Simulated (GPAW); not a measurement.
Cd2SeS:

```
CELL_PARAMETERS angstrom
4.29765 0.00000 0.00000
-2.14883 3.72188 0.00000
0.00000 0.00000 7.00787
ATOMIC_POSITIONS crystal
Cd 0.33333 0.66667 0.00964
Cd 0.00000 0.00000 0.49023
Se 0.33333 0.66667 0.62575
S 0.00000 0.00000 0.12238
```

The cell comes from a database or a generator and needn't be the stable form of this composition.

* Program: GPAW 26.7.0
* Task: relaxation of cell and atoms
* Functional: PBEsol
* Dispersion: D4
* Potentials or basis: PAW data sets generated in the run's folder for this functional
* Cutoff: 600 eV
* Basis: pw
* k mesh: 5 × 5 × 3
* Occupations: fermi-dirac, width 0.05 eV
* Spin: no spin polarisation

At the start: pressure -4.1 GPa; volume 28.02 Å³/atom.

Q: Where does the relaxation end?

A: Over 7 steps the energy falls by 30.7 meV/atom and the volume is 25.78 Å³/atom (-8.0 %); space group P3m1 (No. 156, to 0.05 Å).

Step by step:
| step | energy change (eV) | largest force (eV/Å) | pressure (GPa) | volume (Å³) |
| --- | --- | --- | --- | --- |
| 1 | 0.0000 | 0.0344 | -4.10 | 112.09 |
| 2 | -0.0211 | 0.0338 | -3.79 | 111.23 |
| 3 | -0.1201 | 0.0823 | 0.57 | 102.26 |
| 4 | -0.1221 | 0.0607 | -0.05 | 103.29 |
| 5 | -0.1222 | 0.0539 | -0.01 | 103.22 |
| 6 | -0.1225 | 0.0208 | 0.06 | 103.06 |
| 7 | -0.1226 | 0.0180 | 0.03 | 103.10 |

Final structure:
```yaml
crystal:
  lattice:
    - [4.17929, 0.00000, 0.00000]
    - [-2.08964, 3.61937, 0.00000]
    - [0.00000, 0.00000, 6.81614]
  atoms:
    - { symbol: Cd, position: [0.33333, 0.66667, 0.01073] }
    - { symbol: Cd, position: [0.00000, 0.00000, 0.48890] }
    - { symbol: Se, position: [0.33333, 0.66667, 0.62709] }
    - { symbol: S, position: [0.00000, 0.00000, 0.12128] }
```

Caveat: the real-space grid changes only in steps as the cell moves.

The PBEsol+D4 cell relaxation behind this (4 atoms in its input) took 95 s on one thread of AMD EPYC 9R45 (Zen 5). The host was shared with other jobs, which can slow a run.
